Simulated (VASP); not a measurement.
Input of a VASP 6.6.1 run:

Contents of POSCAR:

```
CuCl
1.0
    1.9171589926      1.1068722605      3.0685595079
   -1.9171589926      1.1068722605      3.0685595079
    0.0000000000     -2.2137445209      3.0685595079
Cu Cl
1 1
Direct
    0.9872940000      0.9872940000      0.9872940000
    0.2457060000      0.2457060000      0.2457060000
```

File INCAR.step1:

```
ALGO     = Normal         # electronic algorithm
EDIFF    = 1E-8           # SCF threshold, eV
ENCUT    = 350            # plane-wave cutoff, eV
GGA      = PE             # functional
ISMEAR   = 0              # smearing method
LASPH    = T              # aspherical terms in the spheres
LCHARG   = F              # write CHGCAR
LREAL    = F              # projectors in reciprocal space
LWAVE    = T              # write WAVECAR
NELM     = 80             # most SCF steps
PREC     = Accurate       # precision mode
SIGMA    = 0.05           # smearing width, eV
```

Contents of INCAR.step2:

```
AEXX     = 1.0            # exact-exchange fraction
AGGAC    = 0.0          
ALDAC    = 0.0          
ALGO     = EIGENVAL       # electronic algorithm
EDIFF    = 1E-8           # SCF threshold, eV
ENCUT    = 350            # plane-wave cutoff, eV
GGA      = PE             # functional
ISMEAR   = 0              # smearing method
ISTART   = 1            
LASPH    = T              # aspherical terms in the spheres
LCHARG   = F              # write CHGCAR
LHFCALC  = T              # exact exchange
LREAL    = F              # projectors in reciprocal space
LWAVE    = F              # write WAVECAR
NELM     = 1              # most SCF steps
PREC     = Accurate       # precision mode
PRECFOCK = Fast         
SIGMA    = 0.05           # smearing width, eV
```

Contents of INCAR.step3:

```
ALGO     = Exact          # electronic algorithm
EDIFF    = 1E-8           # SCF threshold, eV
ENCUT    = 350            # plane-wave cutoff, eV
GGA      = PE             # functional
ISMEAR   = 0              # smearing method
ISTART   = 1            
LASPH    = T              # aspherical terms in the spheres
LCHARG   = F              # write CHGCAR
LOPTICS  = T              # frequency-dependent dielectric function
LREAL    = F              # projectors in reciprocal space
LWAVE    = T              # write WAVECAR
NBANDS   = 588            # bands
NELM     = 1              # most SCF steps
PREC     = Accurate       # precision mode
SIGMA    = 0.05           # smearing width, eV
```

File INCAR.step4:

```
ALGO     = ACFDT          # electronic algorithm
EDIFF    = 1E-8           # SCF threshold, eV
ENCUT    = 350            # plane-wave cutoff, eV
ENCUTGW  = 250            # cutoff of the response function
GGA      = PE             # functional
ISMEAR   = 0              # smearing method
ISTART   = 1            
LASPH    = T              # aspherical terms in the spheres
LCHARG   = F              # write CHGCAR
LREAL    = F              # projectors in reciprocal space
LWAVE    = F              # write WAVECAR
NBANDS   = 588            # bands
NELM     = 80             # most SCF steps
NOMEGA   = 12             # frequency points
PREC     = Accurate       # precision mode
PRECFOCK = Fast         
SIGMA    = 0.05           # smearing width, eV
```

File KPOINTS:

```
k-points
0
Gamma
  5 5 5
```

Potentials or basis: VASP PAW PBE potentials, release 64 (Cu_GW, Cl_GW).

Run with:

```sh
$ cat potpaw_PBE.64/Cu_GW/POTCAR potpaw_PBE.64/Cl_GW/POTCAR > POTCAR
$ cp INCAR.step1 INCAR
$ mpirun -np 1 vasp_std > vasp.out
$ cp INCAR.step2 INCAR
$ mpirun -np 1 vasp_std > vasp.out
$ cp INCAR.step3 INCAR
$ mpirun -np 1 vasp_std > vasp.out
$ cp INCAR.step4 INCAR
$ mpirun -np 1 vasp_std > vasp.out
```

Question: What does it give for the RPA correlation energy?

Answer: -12.232 eV/atom.

Question: Estimate the RPA total energy per cell.

Answer: -35.513 eV.

Question: What does it give for the RPA correlation energy per cell?

Answer: -24.463 eV.

Cost: the VASP run behind this (2 atoms in its input) took 50 min on one MPI rank of Intel Xeon 6975P-C (Granite Rapids). The host was shared with other jobs.
